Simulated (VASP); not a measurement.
# Optical spectrum of independent particles for 6 compounds in the wurtzite structure

r2SCAN, independent-particle dielectric function, VASP 6.6.1. Cutoff, mesh and other numerical settings are chosen for each system.

| System | ε at zero frequency, electronic | Refractive index at 1064 nm | Direct gap on the mesh (eV) |
|---|---|---|---|
| SiC | 6.77 | 2.63 | 4.59 |
| MgS | 4.01 | 2.02 | 4.10 |
| ZnS | 5.65 | 2.41 | 2.82 |
| CdS | 5.67 | 2.50 | 1.64 |
| MgTe | 5.21 | 2.32 | 3.26 |
| AgI | 4.77 | 2.24 | 1.83 |

Limits: The pull between electron and hole is left out; the onset follows the functional's gap, which semilocal functionals make too small; ε is a mean over the tensor's diagonal, which can differ by direction outside cubic crystals; the meshes are coarse for spectra: peaks stand apart that denser ones merge, and ε at zero frequency can come out too high, most of all with small gaps; spin-orbit coupling is left out, which matters most with heavy elements.

## Input for CdS

INCAR:
```
PREC = Accurate ; ENCUT = 320
ISMEAR = 0 ; SIGMA = 0.02
EDIFF = 1E-7 ; LASPH = T
KPAR = 4 ; LWAVE = T
LCHARG = F ; LOPTICS = T
ALGO = Normal ; NBANDS = 42
NEDOS = 2000 ; CSHIFT = 0.1
METAGGA = R2SCAN ; LMIXTAU = T
```

KPOINTS:
```
k-points
0
Gamma
  6 6 4
```

POSCAR:
```
CdS
1.0
    4.1500000000      0.0000000000      0.0000000000
   -2.0750000000      3.5940054257      0.0000000000
    0.0000000000      0.0000000000      6.7370000000
Cd S
2 2
Direct
    0.6666666667      0.3333333333      0.5000000000
    0.3333333333      0.6666666667      0.0000000000
    0.6666666667      0.3333333333      0.8750000000
    0.3333333333      0.6666666667      0.3750000000
```

Commands:
```
cat potpaw_PBE.64/Cd/POTCAR potpaw_PBE.64/S/POTCAR > POTCAR
mpirun -np 4 vasp_std > vasp.out
```

Time and hardware: 6 timed runs behind this (inputs of 4 atoms) needed 48 s to 4.1 min of wall time each (median 73 s), on 4 MPI ranks of various AMD EPYC and Intel Xeon processors. The hosts were shared with other jobs, which can slow a run.
